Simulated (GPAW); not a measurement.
Set up this calculation in GPAW 26.7.0, as an ASE script.

| Property | Result |
| --- | --- |
| Task | equation of state |
| Functional | r2SCAN |
| Potentials or basis | GPAW PAW data sets (gpaw-data 1.2.1) |
| Cutoff | 600 eV |
| Basis | pw |
| k mesh | 6 × 6 × 6 |
| Occupations | fermi-dirac, width 0.05 eV |
| Spin | collinear spin, ferromagnetic start |
| Starting moments | [2.0, 2.0, 2.0, 1.0] μB |
| Maxiter | 150 |
| Eos scales | [0.94, 0.96, 0.98, 1.0, 1.02, 1.04, 1.06] |

Crystal: TiCo3.

```
CELL_PARAMETERS angstrom
3.57100 0.00000 0.00000
0.00000 3.57100 0.00000
0.00000 0.00000 3.57100
ATOMIC_POSITIONS crystal
Co 0.50000 0.50000 0.00000
Co 0.50000 0.00000 0.50000
Co 0.00000 0.50000 0.50000
Ti 0.00000 0.00000 0.00000
```

These files were run (other wordings do the same):

run.py

```python
from ase import Atoms
from ase.eos import EquationOfState
from ase.io import Trajectory
from ase.units import GPa
from gpaw import GPAW, PW

atoms = Atoms(['Co', 'Co', 'Co', 'Ti'],
              cell=[[3.571, 0.0, 0.0],
                    [0.0, 3.571, 0.0],
                    [0.0, 0.0, 3.571]],
              scaled_positions=[[0.5, 0.5, 0.0],
                                [0.5, 0.0, 0.5],
                                [0.0, 0.5, 0.5],
                                [0.0, 0.0, 0.0]],
              pbc=True)
atoms.set_initial_magnetic_moments([2.0, 2.0, 2.0, 1.0])

traj = Trajectory('eos.traj', 'w')
volumes, energies = [], []
for x in [0.94, 0.96, 0.98, 1.0, 1.02, 1.04, 1.06]:
    a = atoms.copy()
    a.set_cell(atoms.cell * x**(1 / 3), scale_atoms=True)
    calc = GPAW(mode=PW(600),
                xc='MGGA_X_R2SCAN+MGGA_C_R2SCAN',
                kpts={'size': (6, 6, 6), 'gamma': True},
                occupations={'name': 'fermi-dirac', 'width': 0.05},
                nbands=39,
                convergence={'density': 1e-05, 'energy': 1e-05},
                maxiter=150,
                txt=f'eos-{x:.2f}.txt')
    a.calc = calc
    energies.append(a.get_potential_energy(force_consistent=True))
    volumes.append(a.get_volume())
    p = -a.get_stress()[:3].mean() / GPa
    calc.write(f'eos-{x:.2f}.gpw')
    traj.write(a)
    print(f'{x:.2f} {volumes[-1]:10.4f} A^3 {energies[-1]:14.6f} eV {p:9.3f} GPa', flush=True)

v0, e0, B = EquationOfState(volumes, energies, eos='birchmurnaghan').fit()
print(f'V0 = {v0:.4f} A^3, E0 = {e0:.6f} eV, B0 = {B / GPa:.2f} GPa')
```

Potentials or basis: GPAW PAW data sets (gpaw-data 1.2.1), pw.

Launch:

```bash
$ OMP_NUM_THREADS=1 python run.py
```

It gave:

```yaml
Equilibrium_volume: "11.61 Å³/atom (rough: see the caveat)"
Bulk_modulus: 204 GPa (rough)
```

Caveat: the PAW data sets were made with another functional, which shifts forces and pressure a little.

It took 20 min on 1 thread of Arm Neoverse V2, on a shared host, peak memory 1.1 GiB.
